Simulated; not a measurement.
**CaHg2: under pressure**

One table from this session's results is given with a row withheld; the runs are named, their logs left out.

Method: DFT PBEsol, scalar-relativistic, plane waves, PAW.

1 further run of the same task is left out (set aside as unsound or not needed).

**The system as given**

It takes space group P6/mmm (No. 191, hexagonal). Conventional cell: a = 4.902 Å, b = 4.902 Å, c = 3.503 Å, α = 90.00°, β = 90.00°, γ = 120.00°. Ca (site symmetry 6/mmm) has 12 Hg at 3.33 Å and 2 Ca at 3.50 Å as nearest neighbours. Around Hg (site symmetry -6m2) lie 3 Hg at 2.83 Å.

Coordinates:

```
CELL_PARAMETERS angstrom
4.90204 0.00000 0.00000
-2.45102 4.24529 0.00000
0.00000 0.00000 3.50343
ATOMIC_POSITIONS crystal
Ca 0.00000 0.00000 0.00000
Hg 0.33333 0.66667 0.50000
Hg 0.66667 0.33333 0.50000
```

It goes back to an entry of the Materials Project, which need not be the stable form.

This cell was relaxed beforehand with the same method: volume 24.30 Å³/atom, gap on the mesh none (metal).

Set-up of the first run:

Contents of input.yaml:

```yaml
crystal:
  lattice:
    - [4.94855032, 0.0, 0.0]
    - [-2.47427516, 4.285570289, 0.0]
    - [0.0, 0.0, 3.5366683881]
  atoms:
    - { symbol: Ca, position: [0.0, 0.0, 0.0] }
    - { symbol: Hg, position: [0.3333333333, 0.6666666667, 0.5] }
    - { symbol: Hg, position: [0.6666666667, 0.3333333333, 0.5] }
basis:
  ecutwfc: 420
kpoints:
  mp_grid: { grid: [12, 12, 12] }
hamiltonian:
  xc: pbesol
scf:
  occupations: { method: gaussian, width: 0.1 }
output:
  forces: true
  stress: true
  eigenvalues: true
relax:
  adjacent_minimum: "off"
  f_tol: 0.008
  max_steps: 50
  cell: { stress_tol: 0.08, p_target: -3.0 }
```

Among the steps run: Target pressure -3 GPa; Target pressure 3 GPa; Relaxing at 8 GPa; 15 GPa; Relaxing at 30 GPa; 60 GPa.

One table of the session follows, with a row left open; its other results are not shown here.

Lengths are those of the vectors of the cell that was run:

```
P (GPa)  V (Å³/atom)  a (Å)  b (Å)  c (Å)  ΔH (eV/atom)
     -3        26.33  4.980  4.980  3.678        -0.473
      0        24.30  4.902  4.902  3.503         0.000
      3        22.93  4.849  4.849  3.379         0.441
      8        21.32  4.782  4.782  3.228         1.130
     15            ?      ?      ?      ?             ?
     30        17.81  4.608  4.608  2.906         3.774
     60        15.65  4.467  4.467  2.717         6.883
```

Estimate the missing values for P (GPa) = 15.

Worked estimate for «V (Å³/atom)». A straight line through the neighbours (8, 21.32) and (30, 17.81) gives 21.32 + (17.81 − 21.32) × (15 − 8) / (30 − 8) = 20.20; a parabola fitted to 4 rows on both sides gives 20.14.

As computed: V (Å³/atom): 19.79; a (Å): 4.715; b (Å): 4.715; c (Å): 3.083; ΔH (eV/atom): 2.022. In «V (Å³/atom)» the line misses by +0.41 and the parabola by +0.35.

ΔH is E + PV over the energy at zero pressure; a, b and c are the vectors of the computed cell. 

Limits of these values: Other structures may take over in this range; these runs cannot find them.

Cost: 7 timed runs behind this (inputs of 3 atoms) needed 79 s to 2 min of wall time each (median 1.8 min), on one thread (processor not recorded). Among them: PBEsol cell relaxation, 79 s. The program was a development build.
